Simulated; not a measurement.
# NiTe2 (Melonite) (P-3m1): notebook

Aim: see how the results for NiTe2 (Melonite) move with the level of theory and the settings. Levels: r2SCAN+D3(BJ)-ATM, r2SCAN+D4, r2SCAN+rVV10. Tasks: relaxation of cell and atoms.

Program: an electronic-structure code. These are calculated values, not measurements. Logs are shortened: lines on timing, memory, paths and dates and some standing lists are left out, and cuts for length are marked.

### Step 1. Starting point

It takes space group P-3m1 (No. 164, trigonal). The conventional cell has a = 3.861 Å, b = 3.861 Å, c = 5.297 Å, α = 90.00°, β = 90.00°, γ = 120.00°. Te (site symmetry 3m) is surrounded by 3 Ni at 2.59 Å. Ni (site symmetry -3m) has 6 Te at 2.59 Å as nearest neighbours.

### Step 2. Relaxation of cell and atoms, r2SCAN+D3(BJ)-ATM, collinear spin, ferromagnetic start

Input file input.yaml:

```yaml
crystal:
  lattice:
    - [3.861, 0.0, 0.0]
    - [-1.9305, 3.343724084, 0.0]
    - [0.0, 0.0, 5.297]
  atoms:
    - { symbol: Te, position: [0.6666666667, 0.3333333333, 0.75] }
    - { symbol: Te, position: [0.3333333333, 0.6666666667, 0.25] }
    - { symbol: Ni, position: [0.0, 0.0, 0.0], spin: 1.0 }
hamiltonian:
  xc: r2scan
  pseudopotentials: { kind: paw }
  dispersion: d3bjatm
magnetization:
  spin_polarized: true
kpoints:
  mp_grid: { grid: [8, 8, 5] }
scf:
  occupations: { method: fermi_dirac, width: 0.05 }
output:
  forces: true
  stress: true
  eigenvalues: true
relax:
  f_tol: 0.01
  max_steps: 40
  cell: { stress_tol: 0.05 }
```

Potentials or basis: built-in PAW.

The run is started by

```
$ dft run input.yaml --threads 2 --pin off --max-ram 5632MiB --backend cpu --events-out ev --progress --plain --runs-dir out
```

Log:

```text
Warning: RAYON_NUM_THREADS=2 ignored (pool sized by the plan → 2); use --threads N
Engine: dft, aarch64-unknown-linux-gnu
Pseudopotentials: kind: paw
Pseudopotential: Te, paw, valence charge 16, recommended cutoff 500 eV (meta_gga), Te.paw
Pseudopotential: Ni, paw, valence charge 18, recommended cutoff 500 eV (meta_gga), Ni.paw
Functional definition: r2SCAN
  parameter k0 = 0.174
  parameter k1 = 0.065
  parameter a1 = 4.9479
  exchange = r2scan_x(k0 = k0, k1 = k1, a1 = a1)
  correlation = r2scan_c
Crystal: 3 atoms, lattice volume = 68.385 Å³
Basis set: ecut = 500 eV, 1693 PW (Γ), exchange–correlation on 120×120×160 points (64 copies of the dense FFT grid, shifted against one another)
Bands: 31, of which v1, the nominal top of the filled ones, is band 25 counted from 1 (24 counted from 0)
Symmetry: 12 space group operations
Space group: P-3m1 (ITA 164), of the structure as read, at distance tolerance 4.1e-5 Å
Magnetic group: BNS 164.85 (UNI 1315), of the structure as read, at distance tolerance 4.1e-5 Å
k-points: 40 of 320
Non-local potential: Te, projectors of the file, l = 0: 2, l = 1: 2, l = 2: 2, l = 3: 2
Non-local potential: Ni, projectors of the file, l = 0: 3, l = 1: 2, l = 2: 3, l = 3: 1
PAW form: soft (Blöchl's): semilocal exchange-correlation on the pseudo side does not see the compensation charge
PAW frozen core: Te, regenerated for the run's functional (the file was generated under x = pbe(κ = 0.804, μ = 0.2195149727645171), c = pbe(β = 0.06672455060314922))
PAW frozen core: Ni, regenerated for the run's functional (the file was generated under x = pbe(κ = 0.804, μ = 0.2195149727645171), c = pbe(β = 0.06672455060314922))
PAW one-centre angular grid: Te, 590 points (default); XC on 160 Gauss nodes
PAW one-centre angular grid: Ni, 590 points (default); XC on 160 Gauss nodes
Initial density: superposition of atomic densities (chi_scale 0.1, normalization cell)
Starting moments: Σ|m| = 1 μB on 1 of 3 sites
Initial wavefunctions: pseudopotential atomic-orbital guess
Functional: x = r2scan, c = r2scan; τ floored in thin density (d = 2e-4 eV/Å³)
SCF iter   1: F=—  HF=-19834.050336 eV  |F-HF|=—  |Δ(HF+E_count)|=         —  Δρ=4.20e-2 (↑1.30e-2 ↓4.20e-2)  dr2=2.18e0  dr2_τ=1.25e-2  dr2_m=1.92e-1  M=0.454 μB ∫|m|=0.779 μB  β_m=0.55  ethr=3.10e-3  ⟨swp⟩=6.8  Hψ=10460  notcnv=0
Mixer restart at iter 1: flushing history
preconditioner: auto → Kerker (q_TF=auto, 2.590 Å⁻¹)  [metal: Δε(μ)=0.032 eV  Ē_g=9.268 eV  σ=0.050 eV  W_gap=0.16  n_scr=22 (ndim 8)  ℏωp=21.1 eV  f_vac=0.004  D(μ)=1.03/eV (n_scr^D=2)]
spin=Collinear: Kerker preconditioning applied to the charge; magnetization (m = ρ↑ − ρ↓) channel mixes plain (no charge-response kernel on spin).
SCF iter   2: F=—  HF=-19835.200994 eV  |F-HF|=—  |Δ(HF+E_count)|=    1.15e0  Δρ=2.60e-2 (↑1.08e-2 ↓2.60e-2)  dr2=1.18e0  dr2_τ=2.15e-3  dr2_m=6.77e-2  M=0.413 μB ∫|m|=0.753 μB  β_m=0.30  ethr=3.10e-3  ⟨swp⟩=2.3  Hψ=3575  notcnv=0  defer=66  κ⁻¹=1.0e0(r=1)
SCF iter   3: F=—  HF=-19836.162251 eV  |F-HF|=—  |Δ(HF+E_count)|=   9.61e-1  Δρ=8.94e-3 (↑8.94e-3 ↓7.85e-3)  dr2=5.01e-1  dr2_τ=4.57e-4  dr2_m=5.45e-3  M=0.331 μB ∫|m|=0.662 μB  β_m=0.30  ethr=2.35e-3  ⟨swp⟩=3.0  Hψ=3810  notcnv=0  defer=66  κ⁻¹=6.9e-2(r=2)
SCF iter   4: F=—  HF=-19835.999481 eV  |F-HF|=—  |Δ(HF+E_count)|=   1.63e-1  Δρ=1.10e-2 (↑7.81e-3 ↓1.10e-2)  dr2=1.51e-1  dr2_τ=5.55e-4  dr2_m=3.36e-2  M=0.276 μB ∫|m|=0.600 μB  β_m=0.91  ethr=1.00e-3  ⟨swp⟩=3.0  Hψ=3948  notcnv=0  defer=63  κ⁻¹=1.5e-2(r=3)
SCF iter   5: F=—  HF=-19836.135546 eV  |F-HF|=—  |Δ(HF+E_count)|=         —  Δρ=6.28e-3 (↑6.28e-3 ↓1.43e-3)  dr2=2.29e-2  dr2_τ=3.01e-4  dr2_m=5.70e-3  M=0.271 μB ∫|m|=0.448 μB  β_m=1.00  ethr=3.03e-4  ⟨swp⟩=3.0  Hψ=5229  notcnv=0  defer=63
Mixer restart at iter 5: flushing history
SCF iter   6: F=—  HF=-19836.151575 eV  |F-HF|=—  |Δ(HF+E_count)|=   1.60e-2  Δρ=4.81e-3 (↑4.81e-3 ↓3.22e-3)  dr2=3.02e-2  dr2_τ=8.74e-5  dr2_m=4.32e-4  M=0.274 μB ∫|m|=0.424 μB  β_m=1.00  ethr=4.58e-5  ⟨swp⟩=1.6  Hψ=3091  notcnv=0  defer=59  κ⁻¹=1.0e0(r=1)
SCF iter   7: F=—  HF=-19836.158179 eV  |F-HF|=—  |Δ(HF+E_count)|=   6.60e-3  Δρ=4.33e-3 (↑4.33e-3 ↓2.91e-3)  dr2=2.55e-2  dr2_τ=8.25e-5  dr2_m=3.48e-4  M=0.273 μB ∫|m|=0.418 μB  β_m=1.00  ethr=4.58e-5  ⟨swp⟩=1.5  Hψ=2546  notcnv=0  defer=59  κ⁻¹=3.4e-2(r=2)
[... 129 lines left out ...]
SCF iter  12: F=—  HF=-19836.195631 eV  |F-HF|=—  |Δ(HF+E_count)|=  1.71e-10  Δρ=2.10e-7 (↑2.10e-7 ↓7.85e-8)  dr2=1.05e-11  dr2_τ=4.45e-14  dr2_m=1.27e-11  M=0.221 μB ∫|m|=0.287 μB  β_m=1.00  ethr=1.00e-12  ⟨swp⟩=1.2  Hψ=2510  notcnv=0  κ⁻¹=3.2e-7(r=8)
SCF iter  13: F=—  HF=-19836.195631 eV  |F-HF|=—  |Δ(HF+E_count)|=  2.29e-10  Δρ=6.80e-8 (↑5.63e-8 ↓6.80e-8)  dr2=4.26e-13  dr2_τ=1.42e-14  dr2_m=2.23e-12  M=0.221 μB ∫|m|=0.287 μB  β_m=1.00  ethr=1.00e-12  ⟨swp⟩=2.0  Hψ=2930  notcnv=0  κ⁻¹=1.6e-6(r=8)
SCF iter  14: F=—  HF=-19836.195631 eV  |F-HF|=—  |Δ(HF+E_count)|=  3.27e-11  Δρ=4.01e-8 (↑4.01e-8 ↓2.25e-8)  dr2=1.06e-12  dr2_τ=1.06e-14  dr2_m=9.21e-14  M=0.221 μB ∫|m|=0.287 μB  β_m=1.00  ethr=1.00e-12  ⟨swp⟩=2.0  Hψ=2727  notcnv=0  κ⁻¹=3.0e-6(r=8)
SCF iter  15: F=-19836.195631 eV  HF=-19836.195631 eV  |F-HF|=7.28e-12  |Δ(HF+E_count)|=  2.55e-11  Δρ=6.08e-8 (↑2.32e-8 ↓6.08e-8)  dr2=4.32e-12  dr2_τ=8.45e-15  dr2_m=2.29e-13  M=0.221 μB ∫|m|=0.287 μB  ethr=1.00e-12  ⟨swp⟩=4.9  Hψ=11733  notcnv=0
SCF 6 converged in 15 iterations: F = -19836.195631 eV  dr2 = 4.32e-12
relax step   6: F+E_penalty+E_count = -19836.19563104 eV  Δ(F+E_penalty+E_count) = +1.575e-4 eV  max|allowed force component| = 6.747e-4 eV/Å  Δτ_max = 0.0000 Å  P = -0.005 GPa  Ω = 67.963 Å³  stress off target by 7.80e-3 GPa  SCF on the basis re-selected at this cell (its energy is not comparable with the rows above)  (15 SCF iters)
basis re-selected at this cell: Δ(F+E_penalty+E_count) = +1.575e-4 eV, ΔP = -0.002 GPa vs the last step (what re-selecting the basis moved, of the pressure what is left beyond the Pulay correction that the steps carried, after the strain that the cell walked since its last selection, with what the two solves' SCF thresholds leave and, on support functions, any second-order correction that the steps lacked; it is no measure of the basis error at this ecutwfc). This SCF's stress stands 7.80e-3 GPa from its target on what of the cell is left free (relax.cell.stress_tol is 5.00e-2 GPa) and its largest allowed force component is 6.75e-4 eV/Å (relax.f_tol is 1.00e-2 eV/Å): within both
SCF converged after 15 iterations
Stability not checked: this state was not tested for a lower state beside it, because the mixer in use, unlike msr1, does not test its closes by its own steps (another_mixer; see scf.mixing.algorithm and scf.lower_state_search)
Magnetization: 0.2212 μB (25.1106 up, 24.8894 down)
Absolute magnetization: 0.2878 μB (∫|ρ↑−ρ↓|, with the PAW one-centre terms)
Spin contamination: 0.0149 ħ² per cell (⟨S²⟩ above its minimum at these occupations)
Per-site moments (μB) at R_I (Å): [(0.00215530571661777, 1.0632836920235185), (0.002155305716617765, 1.0632836920235187), (0.2058354591107406, 1.0632836920235185)]
Free energy (F): -19836.195631 eV
Harris-Foulkes:  -19836.195631 eV  (|F-HF|=7.28e-12)
Internal energy: -19836.182724 eV  (E = F + TS)
E sigma→0 (E₀):  -19836.189177 eV
Entropy (-TS):   -0.012907 eV (-4.302 meV/atom)
Fermi energy:    12.280991 eV
--- Per-component energies (eV) ---
  E_band       = -864.140279
  E_kinetic    = 645.410617
  E_local      = -7063.324250  (includes V_loc(G=0)·N_el)
  E_nonlocal   = 22.137109
  E_hartree    = 3599.527889
  E_xc         = -309.589804
  E_vxc        = -340.895913  (∫ρ·V_xc dr)
  E_paw        = -11020.089360  (= ΣΔE_a)
  E_vpaw       = -1348.722536  (= ΣTr[D̂ρ^β])
  E_aug_tail   = 0.000169  (compensation charges beyond the density's cutoff)
  E_vtau       = 22.198568  (kinetic-family band-sum trace: ∫τ·v_τ [+ j·A + Jᵃ·Aᵃ] dr)
  E_ewald      = -5709.934654
  E_disp       = -0.590083  (pairwise vdW)
  E_core_change = 0.269642  (= ΣΔE_core)
  E_smearing   = -0.012907  (= −TS)
  E_closure    = 0.000000  (closes the sum)
  Σ components = -19836.195631   (vs F -19836.195631, Δ=0.00e0)
--- Forces (eV/Å), atoms counted from 1 ---
  atom   1  Te    -0.00000000     0.00000000    -0.00067467
  atom   2  Te     0.00000000    -0.00000000     0.00067467
  atom   3  Ni    -0.00000000     0.00000000     0.00000000
  max |Σ_I F_I| component: 1.08e-19 eV/Å
--- Stress (GPa, compression-positive) ---
       -0.003245      -0.000000      -0.000000
       -0.000000      -0.003245       0.000000
       -0.000000       0.000000      -0.007796
  P = ⅓ Tr σ = -0.0048 GPa (-0.048 kbar)
--- Band table (eV; the first three rows and the last of 80) ---
  k-point 0 ↑: bands = ["-95.2026", "-54.1456", "-54.1456", "-54.0918", "-25.8991", "-25.8991", "-25.8956", "-25.8925", "-25.8743", "-25.8743", "-25.8548", "-25.8548", "-25.8527", "-25.8527", "-2.1186", "1.4740", "5.8869", "8.2855", "8.2855", "9.7499", "9.7499", "10.2716", "12.4922", "12.4922", "13.1362", "13.1362", "14.6924", "16.3583", "18.3445", "19.0393", "19.0393"]
  k-point 1 ↑: bands = ["-95.2026", "-54.1456", "-54.1456", "-54.0918", "-25.8972", "-25.8972", "-25.8953", "-25.8927", "-25.8775", "-25.8775", "-25.8553", "-25.8553", "-25.8509", "-25.8509", "-1.9353", "0.8665", "6.7811", "8.3188", "8.3188", "9.7449", "9.7449", "10.2897", "12.2437", "12.2437", "13.4388", "13.4388", "13.7435", "16.5830", "18.5863", "18.5863", "18.6025"]
  k-point 2 ↑: bands = ["-95.2026", "-54.1456", "-54.1456", "-54.0918", "-25.8947", "-25.8933", "-25.8920", "-25.8920", "-25.8846", "-25.8846", "-25.8551", "-25.8551", "-25.8492", "-25.8492", "-1.4615", "-0.1112", "8.3749", "8.3749", "8.4341", "9.7376", "9.7376", "10.4031", "11.9212", "11.9852", "11.9852", "13.7998", "13.7998", "17.1699", "18.0381", "18.0381", "18.7619"]
  k-point 39 ↓: bands = ["-94.8425", "-53.8022", "-53.8021", "-53.7332", "-25.8979", "-25.8971", "-25.8928", "-25.8806", "-25.8778", "-25.8768", "-25.8489", "-25.8468", "-25.8459", "-25.8431", "0.6053", "0.7719", "6.1934", "6.7197", "7.2376", "8.5782", "9.7628", "9.8505", "10.0500", "10.3009", "10.4444", "13.9035", "14.4157", "18.5757", "19.8977", "19.9313", "20.2540"]
--- Relaxed structure (5 steps of the walk, 4 accepted, 1 SCFs on fresh bases) ---
  F+E_penalty+E_count = -19836.19563104 eV   max|allowed force component| = 6.747e-4 eV/Å   (the final SCF, on the basis selected at the relaxed cell)
  cell:  # Å, volume = 67.9629 Å³
    - [3.854025143528412, -2.6669710804210088e-33, -2.1667334696768547e-18]
    - [-1.927012571764206, 3.3376836811195725, 1.0833667348384281e-18]
    - [-2.972594454519144e-18, 2.661005545057067e-33, 5.28338136141382]
  atoms:
    - { symbol: Te, position: [0.6666666666666665, 0.3333333333333333, 0.7537164014360429] }
    - { symbol: Te, position: [0.3333333333333333, 0.6666666666666666, 0.2462835985639571] }
    - { symbol: Ni, position: [7.274405168530538e-36, -1.0271330810540069e-84, -5.795634610449096e-70] }
```

Run time: 2.4 min. Hardware: 2 threads of Arm Neoverse V1, shared host; peak memory 0.65 GiB.

Results:

| Item | Value |
| --- | --- |
| Free energy | -19836.1956 eV |
| Relaxed volume | 22.65 Å³/atom |
| Relaxed cell | a = 3.854 Å, b = 3.854 Å, c = 5.283 Å, α = 90.00°, β = 90.00°, γ = 120.00° |
| Space group after relaxing (to 0.05 Å) | P-3m1 (No. 164) |
| Energy gained by relaxing | 1.9 meV/atom |
| Ionic steps | 5 |
| Pressure after relaxing | 0.0 GPa |
| Band gap on the k mesh | none (metal or under the smearing width) |
| Net moment | 0.22 μB per cell |
| Absolute moment | 0.29 μB per cell |
| Site moments | Te +0.00; Ni +0.21 μB |

Step by step:
| step | energy change (eV) | largest force (eV/Å) | volume (Å³) |
| --- | --- | --- | --- |
| 1 | 0.0000 | 0.2108 | 68.38 |
| 2 | -0.0059 | 0.0028 | 67.79 |
| 3 | -0.0058 | 0.0029 | 68.00 |
| 4 | -0.0059 | 0.0007 | 67.96 |
| 5 | -0.0057 | 0.0007 | 67.96 |

Final structure:
```
Te Ni
1.0
     3.85403    0.00000    0.00000
    -1.92701    3.33768    0.00000
     0.00000    0.00000    5.28338
Te Ni
2 1
Cartesian
  1.9270 1.1126 3.9822
  0.0000 2.2251 1.3012
  0.0000 0.0000 0.0000
```

Levels at points of the mesh, in eV from the Fermi level:
Spin up:
```tsv
k point	band 23	band 24	band 25	band 26	band 27	band 28
(0.00, 0.00, 0.00)	0.21	0.21	0.86	0.86	2.41	4.08
(0.00, -0.50, 0.00)	-2.38	-2.33	-2.04	-0.09	1.98	3.47
```
Spin down:
```
            k point  band 22  band 23  band 24  band 25  band 26  band 27  band 28  band 29
 (0.00, 0.00, 0.00)    -1.88     0.20     0.20     1.07     1.07     2.40     4.08     6.10
(0.00, -0.50, 0.00)    -3.10    -2.24    -2.18    -1.81     0.17     2.17     3.53     6.34
```

Caveat: the magnetic or orbital state may not be the lowest; the plane-wave basis is chosen anew once the cell has moved, so the energies of steps on either side of that aren't comparable; pairwise dispersion overbinds metals, which lowers pressure and volume; the PAW data sets come from PBE, with cores solved anew for the run's functional, which leaves a small shift of forces and pressure; the starting moments weren't kept.

### Step 3. Relaxation of cell and atoms, r2SCAN+D4, collinear spin, ferromagnetic start

Changes to input.yaml since step 2:

```diff
@@ -12,3 +12,3 @@
   pseudopotentials: { kind: paw }
-  dispersion: d3bjatm
+  dispersion: d4
 magnetization:
```

Potentials or basis: built-in PAW.

The run is started by

```
$ dft run input.yaml --threads 2 --pin off --max-ram 5632MiB --backend cpu --events-out ev --progress --plain --runs-dir out
```

Wall time 2.3 min (2 threads of Arm Neoverse V1, shared host); peak memory 0.67 GiB.

It converged, with:

* Free energy: -19836.1364 eV
* Relaxed volume: 22.72 Å³/atom
* Relaxed cell: a = 3.856 Å, b = 3.856 Å, c = 5.292 Å, α = 90.00°, β = 90.00°, γ = 120.00°
* Space group after relaxing (to 0.05 Å): P-3m1 (No. 164)
* Energy gained by relaxing: 1.9 meV/atom
* Ionic steps: 4
* Pressure after relaxing: 0.0 GPa
* Band gap on the k mesh: none (metal or under the smearing width)
* Net moment: 0.22 μB per cell
* Absolute moment: 0.29 μB per cell
* Site moments: Te +0.00; Ni +0.21 μB

The path:
| step | energy change (eV) | largest force (eV/Å) | volume (Å³) |
| --- | --- | --- | --- |
| 1 | 0.0000 | 0.2126 | 68.38 |
| 2 | -0.0057 | 0.0040 | 68.03 |
| 3 | -0.0057 | 0.0011 | 68.15 |
| 4 | -0.0056 | 0.0012 | 68.15 |

Final structure:
```
Te Ni
1.0
     3.85604    0.00000    0.00000
    -1.92802    3.33943    0.00000
     0.00000    0.00000    5.29238
Te Ni
2 1
Direct
  0.66667 0.33333 0.75424
  0.33333 0.66667 0.24576
  0.00000 0.00000 0.00000
```

Levels at points of the mesh, in eV from the Fermi level:
Spin up:
```csv
k point,band 22,band 23,band 24,band 25,band 26,band 27,band 28,band 29
"(0.00, 0.00, 0.00)",-2.01,0.21,0.21,0.86,0.86,2.39,4.09,6.05
"(0.00, -0.50, 0.00)",-3.13,-2.38,-2.32,-2.04,-0.08,1.97,3.47,6.31
```
Spin down:
```csv
k point,band 21,band 22,band 23,band 24,band 25,band 26,band 27,band 28,band 29,band 30
"(0.00, 0.00, 0.00)",-2.32,-1.88,0.20,0.20,1.08,1.08,2.38,4.09,6.09,6.77
"(0.00, -0.50, 0.00)",-3.13,-3.10,-2.24,-2.18,-1.80,0.17,2.16,3.52,6.33,6.35
```

Caveat: the magnetic or orbital state may not be the lowest; the plane-wave basis is chosen anew once the cell has moved, so the energies of steps on either side of that aren't comparable; pairwise dispersion overbinds metals, which lowers pressure and volume; the PAW data sets come from PBE, with cores solved anew for the run's functional, which leaves a small shift of forces and pressure; the starting moments weren't kept. The run has no spin-orbit coupling, so splittings on Te are missing.

### Step 4. Relaxation of cell and atoms, r2SCAN+rVV10, collinear spin, ferromagnetic start

Changes to input.yaml since step 3:

```diff
@@ -12,3 +12,3 @@
   pseudopotentials: { kind: paw }
-  dispersion: d4
+  dispersion: rvv10
 magnetization:
```

The run is started by

```
$ dft run input.yaml --threads 2 --pin off --max-ram 5632MiB --backend cpu --events-out ev --progress --plain --runs-dir out
```

It took 2.5 min on 2 threads of Arm Neoverse V1, shared host; peak memory 0.73 GiB.

Results (log left out):

- Free energy: -19830.6814 eV
- Relaxed volume: 22.62 Å³/atom
- Relaxed cell: a = 3.853 Å, b = 3.853 Å, c = 5.277 Å, α = 90.00°, β = 90.00°, γ = 120.00°
- Space group after relaxing (to 0.05 Å): P-3m1 (No. 164)
- Energy gained by relaxing: 1.8 meV/atom
- Ionic steps: 5
- Pressure after relaxing: 0.0 GPa
- Band gap on the k mesh: none (metal or under the smearing width)
- Net moment: 0.22 μB per cell
- Absolute moment: 0.29 μB per cell
- Site moments: Te +0.00; Ni +0.21 μB

The path:
| step | energy change (eV) | largest force (eV/Å) | volume (Å³) |
| --- | --- | --- | --- |
| 1 | 0.0000 | 0.2033 | 68.38 |
| 2 | -0.0057 | 0.0065 | 67.63 |
| 3 | -0.0056 | 0.0061 | 67.93 |
| 4 | -0.0057 | 0.0001 | 67.86 |
| 5 | -0.0055 | 0.0001 | 67.86 |

Final structure:
```cif
data_structure
_symmetry_space_group_name_H-M 'P 1'
_symmetry_Int_Tables_number 1
_cell_length_a 3.8533
_cell_length_b 3.8533
_cell_length_c 5.2774
_cell_angle_alpha 90.000
_cell_angle_beta 90.000
_cell_angle_gamma 120.000
_cell_volume 67.86
loop_
_atom_site_label
_atom_site_type_symbol
_atom_site_fract_x
_atom_site_fract_y
_atom_site_fract_z
_atom_site_occupancy
Te1 Te 0.66667 0.33333 0.75324 1
Te2 Te 0.33333 0.66667 0.24676 1
Ni1 Ni 0.00000 0.00000 0.00000 1
```

Levels at points of the mesh, in eV from the Fermi level:
Spin up:
```csv
k point,band 23,band 24,band 25,band 26,band 27,band 28
"(0.00, 0.00, 0.00)",0.22,0.22,0.85,0.85,2.43,4.04
"(0.00, -0.50, 0.00)",-2.38,-2.32,-2.04,-0.10,1.99,3.45
```
Spin down:
```
            k point  band 22  band 23  band 24  band 25  band 26  band 27  band 28  band 29
 (0.00, 0.00, 0.00)    -1.88     0.21     0.21     1.07     1.07     2.42     4.05     6.08
(0.00, -0.50, 0.00)    -3.10    -2.23    -2.18    -1.80     0.16     2.18     3.51     6.32
```

Caveat: the magnetic or orbital state may not be the lowest; the plane-wave basis is chosen anew once the cell has moved, so the energies of steps on either side of that aren't comparable; pairwise dispersion overbinds metals, which lowers pressure and volume; the PAW data sets come from PBE, with cores solved anew for the run's functional, which leaves a small shift of forces and pressure. Spin-orbit coupling is left out, which matters for the levels of Te.

### Step 5. Overview

| level | gap on the mesh (eV) | pressure (GPa) | moment (μB) | relaxed volume (Å³/atom) |
| --- | --- | --- | --- | --- |
| r2SCAN+D3(BJ)-ATM | none | 0.0 | 0.22 | 22.65 |
| r2SCAN+D4 | none | 0.0 | 0.22 | 22.72 |
| r2SCAN+rVV10 | none | 0.0 | 0.22 | 22.62 |

Alike in all rows: task relaxation of cell and atoms; potentials or basis built-in PAW; spin collinear, ferromagnetic start; cell relaxed; k mesh 8 × 8 × 5; cutoff (eV) 500; smearing fermi-dirac 0.05 eV.

Caveats: the magnetic or orbital state may not be the lowest; the plane-wave basis is chosen anew once the cell has moved, so the energies of steps on either side of that aren't comparable; pairwise dispersion overbinds metals, which lowers pressure and volume; the PAW data sets come from PBE, with cores solved anew for the run's functional, which leaves a small shift of forces and pressure; the starting moments weren't kept (some runs).

Total energies depend on the potentials used, so only differences within one code and one set of settings carry meaning.
